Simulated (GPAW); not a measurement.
Set up this calculation in GPAW 26.7.0, as an ASE script.

| Quantity | Value |
| --- | --- |
| Task | band structure |
| Functional | PBEsol |
| Potentials or basis | PAW data sets generated in the run's folder for this functional |
| Cutoff | 600 eV |
| Basis | pw |
| k mesh | 8 × 8 × 5 |
| Occupations | fermi-dirac, width 0.05 eV |
| Spin | no spin polarisation |
| Maxiter | 150 |
| Band path | GMKGALHA,LM,KH |
| Band points | 80 |

TiAs:

```xyz
4
Lattice="3.6802 0.0000 0.0000 -1.8401 3.1871 0.0000 0.0000 0.0000 6.0237" Properties=species:S:1:pos:R:3 pbc="T T T"
As    0.0000    2.1248    1.5059
As    1.8401    1.0624    4.5178
Ti    0.0000    0.0000    0.0000
Ti    0.0000    0.0000    3.0118
```

The cell is a database's computed one.

These files were run (other wordings do the same):

run.py

```python
from ase import Atoms
from ase.dft.bandgap import bandgap
from ase.io import write
from ase.units import GPa
from gpaw import GPAW, PW, setup_paths

setup_paths.insert(0, '.')

atoms = Atoms(['As', 'As', 'Ti', 'Ti'],
              cell=[[3.6801875022, 0.0, 0.0],
                    [-1.8400937511, 3.1871358676, 0.0],
                    [0.0, 0.0, 6.02366704]],
              scaled_positions=[[0.3333333333, 0.6666666667, 0.25],
                                [0.6666666667, 0.3333333333, 0.75],
                                [0.0, 0.0, 0.0],
                                [0.0, 0.0, 0.5]],
              pbc=True)

calc = GPAW(mode=PW(600),
            xc='PBEsol',
            kpts={'size': (8, 8, 5), 'gamma': True},
            occupations={'name': 'fermi-dirac', 'width': 0.05},
            nbands=33,
            convergence={'density': 1e-05, 'energy': 1e-05},
            maxiter=150,
            txt='gpaw.txt')
atoms.calc = calc
energy = atoms.get_potential_energy()
forces = atoms.get_forces()
stress = atoms.get_stress()
calc.write('gs.gpw')
write('result.traj', atoms)
print(f'Energy: {energy:.6f} eV')
print('Forces (eV/A):')
print(forces.round(4))
print('Stress (GPa):', (stress / GPa).round(3))
print('Fermi level:', round(calc.get_fermi_level(), 4), 'eV')
print(f'Gap: {bandgap(calc)[0]:.4f} eV, direct: {bandgap(calc, direct=True)[0]:.4f} eV')

path = atoms.cell.bandpath('GMKGALHA,LM,KH', npoints=80, eps=1e-4)
bs_calc = calc.fixed_density(kpts=path, symmetry='off', nbands=50,
                             convergence={'bands': 'CBM+6.0', 'eigenstates': 1e-6}, txt='bands.txt')
bs = bs_calc.band_structure()
bs.write('bs.json')
print(f'Gap on the path: {bandgap(bs_calc)[0]:.4f} eV')
```

Potentials or basis: PAW data sets generated in the run's folder for this functional, pw.

Run with:

```bash
$ gpaw-setup -f PBEsol As Ti
$ OMP_NUM_THREADS=1 python run.py
```

Results of the run:

```yaml
Pressure: -3.4 GPa
Band_gap_along_the_path: none (metal or under the smearing width)
```

It took 2.3 min on 1 thread of Arm Neoverse V2, with other jobs on the host, peak memory 0.45 GiB.
